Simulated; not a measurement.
input.yaml

```yaml
crystal:
  lattice:
    - [-2.616, 3.496, 4.8075]
    - [2.616, -3.496, 4.8075]
    - [2.616, 3.496, -4.8075]
  atoms:
    - { symbol: Cs, position: [0.7813, 0.2813, 0.5] }
    - { symbol: Cs, position: [0.2187, 0.7187, 0.5] }
    - { symbol: S, position: [0.8495, 0.0, 0.8495] }
    - { symbol: S, position: [0.1505, 0.0, 0.1505] }
basis:
  ecutwfc: 420
kpoints:
  mp_grid: { grid: [4, 4, 4] }
hamiltonian:
  xc: pbe
scf:
  occupations: { method: gaussian, width: 0.1 }
output:
  forces: true
  stress: true
  eigenvalues: true
```

It can be run as
```bash
dft run input.yaml --threads 1 --pin off --backend cpu --events-out ev --progress --plain --runs-dir out  # memory cap (--max-ram) not shown
```

The calculation used DFT PBE, scalar-relativistic, plane waves, PAW.

Abridged output:

```
Pseudopotentials: kind: paw
Pseudopotential: Cs, paw, valence charge 9, recommended cutoff 420 eV (normal)
Pseudopotential: S, paw, valence charge 6, recommended cutoff 420 eV (normal)
Functional definition: PBE
Crystal: 4 atoms, lattice volume = 175.869 Å³
Basis set: ecut = 420 eV, 3419 PW (Γ), exchange–correlation on 90×90×90 points (8 copies of the dense FFT grid, shifted against one another)
Bands: 19, of which v1, the nominal top of the filled ones, is band 15 counted from 1 (14 counted from 0)
Symmetry: 8 space group operations
Space group: Immm (ITA 71), of the structure as read, at distance tolerance 5.6e-5 Å
k-points: 18 of 64
Initial density: superposition of atomic densities (neutral atoms: chi_scale 0, normalization atom), corrected by the library's trained network
Initial wavefunctions: pseudopotential atomic-orbital guess
Functional: x = pbe(κ = 0.804, μ = 0.21951497), c = pbe(β = 0.06672455)
SCF iter   1: F=—  HF=-13149.475630 eV  |F-HF|=—  |Δ(HF+E_count)|=         —  Δρ=9.74e-4  dr2=1.37e-3  ethr=1.77e-3  ⟨swp⟩=7.0  Hψ=2052  notcnv=0
SCF iter   2: F=—  HF=-13149.476326 eV  |F-HF|=—  |Δ(HF+E_count)|=   6.96e-4  Δρ=5.42e-4  dr2=4.98e-4  ethr=4.57e-6  ⟨swp⟩=2.0  Hψ=747  notcnv=0
SCF iter   3: F=—  HF=-13149.476722 eV  |F-HF|=—  |Δ(HF+E_count)|=   3.96e-4  Δρ=1.31e-4  dr2=3.44e-5  ethr=1.66e-6  ⟨swp⟩=2.0  Hψ=574  notcnv=0
SCF iter   4: F=—  HF=-13149.476665 eV  |F-HF|=—  |Δ(HF+E_count)|=   5.64e-5  Δρ=4.10e-5  dr2=4.35e-6  ethr=1.15e-7  ⟨swp⟩=2.0  Hψ=502  notcnv=0
SCF iter   5: F=—  HF=-13149.476671 eV  |F-HF|=—  |Δ(HF+E_count)|=   5.75e-6  Δρ=1.05e-5  dr2=4.27e-7  ethr=1.45e-8  ⟨swp⟩=2.0  Hψ=576  notcnv=0
SCF iter   6: F=-13149.476672 eV  HF=-13149.476672 eV  |F-HF|=2.83e-8  |Δ(HF+E_count)|=   4.48e-7  Δρ=4.19e-6  dr2=4.63e-8  ethr=3.33e-10  ⟨swp⟩=7.1  Hψ=1758  notcnv=0
SCF 1 converged in 6 iterations: F = -13149.476672 eV  dr2 = 4.63e-8
SCF converged after 6 iterations
Free energy (F): -13149.476672 eV
Harris-Foulkes:  -13149.476672 eV  (|F-HF|=2.83e-8)
Internal energy: -13149.476672 eV  (E = F + TS)
E sigma→0 (E₀):  -13149.476672 eV
Fermi energy:    4.603352 eV
--- Per-component energies (eV) ---
  E_band       = -143.507401
  E_kinetic    = 499.924627
  E_local      = -999.749991  (includes V_loc(G=0)·N_el)
  E_nonlocal   = 116.980580
  E_hartree    = 360.106571
  E_xc         = -544.322365
  E_vxc        = -429.642772  (∫ρ·V_xc dr)
  E_paw        = -11333.891203  (= ΣΔE_a)
  E_vpaw       = -51.234701  (= ΣTr[D̂ρ^β])
  E_aug_tail   = 0.000000  (compensation charges beyond the density's cutoff)
  E_ewald      = -1248.524891
  E_smearing   =  0.000000  (= −TS)
--- Forces (eV/Å), atoms counted from 1 ---
  atom   1  Cs     0.00000000     0.00000000    -0.00665673
  atom   2  Cs     0.00000000     0.00000000     0.00665673
  atom   3  S      0.00000000    -0.38297857     0.00000000
  atom   4  S      0.00000000     0.38297857     0.00000000
--- Stress (GPa, compression-positive) ---
        0.137022       0.000000       0.000000
        0.000000       1.050691       0.000000
        0.000000       0.000000      -0.698636
  P = ⅓ Tr σ = 0.1630 GPa (1.630 kbar)
--- Band table (eV; the first three rows and the last of 18) ---
  k-point 0: bands = ["-17.9560", "-17.8541", "-9.9709", "-6.0727", "-5.0844", "-4.8984", "-4.8394", "-4.6784", "-4.6763", "-4.5270", "-0.1645", "0.9895", "1.0028", "3.3754", "3.7108", "5.8267", "6.7378", "7.2268", "7.7953"]
  k-point 1: bands = ["-17.9345", "-17.8686", "-10.0036", "-6.1315", "-5.0449", "-4.9488", "-4.7791", "-4.7351", "-4.6026", "-4.5705", "-0.1047", "1.0378", "1.1017", "3.3259", "3.4959", "6.0872", "6.6981", "8.0533", "8.2772"]
  k-point 2: bands = ["-17.9128", "-17.8830", "-10.0376", "-6.1854", "-5.1168", "-4.9835", "-4.8833", "-4.5733", "-4.5372", "-4.5368", "-0.0179", "1.0859", "1.1931", "3.2300", "3.2439", "5.9499", "7.1855", "7.6205", "8.0652"]
  k-point 17: bands = ["-17.9211", "-17.8847", "-10.0397", "-6.3815", "-4.9677", "-4.8416", "-4.6577", "-4.5705", "-4.5274", "-4.4805", "-0.1372", "0.6959", "1.2128", "3.2838", "3.5890", "6.3051", "6.7962", "7.2952", "7.6541"]
```

The run converged.

The k mesh is coarse.